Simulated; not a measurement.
Sn2Ir:

```
Ir Sn
1.0
     0.00000    3.16900    3.16900
     3.16900    0.00000    3.16900
     3.16900    3.16900    0.00000
Ir Sn
1 2
Cartesian
  0.0000 0.0000 0.0000
  4.7535 4.7535 4.7535
  1.5845 1.5845 1.5845
```

Program: an electronic-structure code. Alike in all runs: potentials or basis built-in PAW; cell as given.

Order these runs on this cell by their pressure, lowest first.
A. level BLYP; spin off; k mesh 7 × 7 × 7; cutoff (eV) 420; smearing methfessel-paxton 0.2 eV; mesh quality not flagged
B. level r2SCAN; spin SOC, no magnetisation; k mesh 5 × 5 × 5; cutoff (eV) 500; smearing fermi-dirac 0.05 eV; points for each segment of the path 14; mesh quality not flagged
C. level LDA; spin off; k mesh 4 × 4 × 4; cutoff (eV) 420; smearing fermi-dirac 0.05 eV; points for each segment of the path 14; mesh quality coarse
D. level PBEsol; spin off; k mesh 4 × 4 × 4; cutoff (eV) 420; smearing fermi-dirac 0.05 eV; points for each segment of the path 14; mesh quality coarse

C (-3.0 GPa), D (-0.7 GPa), B (1.4 GPa), A (12.7 GPa).

Caveats: some runs use coarse meshes; the PAW data sets come from PBE, with cores solved anew for the run's functional, which leaves a small shift of forces and pressure; the potentials were made for another functional, which shifts forces and pressure (some runs); the density of states is complete only up to the lowest level of the last band computed (some runs).

Not every run made on this cell is shown here.

Cost: 4 timed runs behind this (inputs of 3 atoms) needed 2.2 s to 1.8 min of wall time each, on 1 to 2 threads of various Arm Neoverse and Intel Xeon processors. Among them: PBEsol band structure, 4.2 s on 2 threads; LDA band structure, 5.9 s on 2 threads; r2SCAN band structure with spin-orbit coupling, 1.8 min on one thread. Each time covers all that its run computed. The hosts were shared, so the times are rough. The program was a development build.
